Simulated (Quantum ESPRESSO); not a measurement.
Mg2Ge under changes of volume

One of the cells (21.621 Å³/atom); the others are scaled copies at fixed shape and fractional positions:

```
Ge Mg
1.0
     0.00000    3.18900    3.18900
     3.18900    0.00000    3.18900
     3.18900    3.18900    0.00000
Ge Mg
1 2
Direct
  0.00000 0.00000 0.00000
  0.75000 0.75000 0.75000
  0.25000 0.25000 0.25000
```

- Program: Quantum ESPRESSO 7.5
- Functional: PBE
- Potentials or basis: SSSP 1.3 efficiency PBE
- Cutoff: 748 eV
- Density cutoff: 5987 eV
- k mesh: 7 × 7 × 7
- Occupations: fermi-dirac, width 0.05 eV
- Spin: no spin polarisation

| volume (Å³/atom) | energy over the lowest point (meV/atom) | pressure (GPa) | gap on the mesh (eV) |
| --- | --- | --- | --- |
| 20.324 | 22.46 | 4.6 | 0.23 |
| 20.756 | 11.80 | 3.3 | 0.25 |
| 21.188 | 4.74 | 2.0 | 0.27 |
| 21.621 | 0.91 | 0.8 | 0.28 |
| 22.053 | 0.00 | -0.2 | 0.30 |
| 22.486 | 1.73 | -1.1 | 0.31 |
| 22.918 | ? | ? | ? |

Problem. What does the run at 22.918 Å³/atom give?

Solution. Energy over the lowest point 5.84 meV/atom; pressure -1.9 GPa; gap on the mesh 0.33 eV.

Worked out: A Birch-Murnaghan fit of order 3 (a polynomial in V^(-2/3)) to the other rows has its minimum at 21.98 Å³/atom with B0 = V·E''(V) = 50 GPa and B' = 4.3. It gives 5.82 meV/atom at 22.918 Å³/atom, against the run's 5.84, and -dE/dV = -1.9 GPa, against -1.9. A straight line through the other rows of the gap, of slope 0.792 eV per unit of ln V, extrapolates to 0.33 eV, against the run's 0.33.

Energies are extrapolated to zero smearing.

Caveats: an odd mesh through Γ misses points on the zone boundary, where band edges often lie. Spin-orbit coupling on Ge is left out.

Time and hardware: 7 timed runs behind this (PBE single point; inputs of 3 atoms) needed 20 to 30 s of wall time each (median 26 s), on one thread of Arm Neoverse V1. Launch command: `OMP_NUM_THREADS=1 pw.x -in pw.in > pw.out`. The hosts were shared with other jobs.
